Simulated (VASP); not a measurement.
Here is a VASP 6.6.1 calculation.

File INCAR:

```
PREC = Accurate
ENCUT = 520
EDIFF = 1E-6
ISMEAR = 0
SIGMA = 0.1
LREAL = F
LASPH = T
NELM = 100
ALGO = Fast
ISIF = 2
LWAVE = F
LCHARG = F
GGA = PE
NBANDS = 17
```

The input KPOINTS:

```
Automatic mesh
0
Gamma
  12 12 12
```

Contents of POSCAR:

```
HfPd
1.0
    3.3310190969      0.0000000000      0.0000000000
    0.0000000000      3.3310190969      0.0000000000
    0.0000000000      0.0000000000      3.3310190969
Hf Pd
1 1
Direct
    0.0000000000      0.0000000000      0.0000000000
    0.5000000000      0.5000000000      0.5000000000
```

Potentials or basis: VASP PAW PBE potentials, release 64 (Hf_pv, Pd).

Command:

```sh
$ cat potpaw_PBE.64/Hf_pv/POTCAR potpaw_PBE.64/Pd/POTCAR > POTCAR
$ mpirun -np 1 vasp_std > vasp.out
```

Question: Predict the band gap on the k mesh.

Answer: None (metal or under the smearing width).

Question: What does it give for the pressure?

Answer: -0.9 GPa.

Spin-orbit coupling is left out, which matters for the levels of Hf.

Run time: the PBE single point behind this (2 atoms in its input) needed 63 s of wall time on one MPI rank of Intel Xeon Platinum 8559C (Emerald Rapids). The host was shared with other jobs.
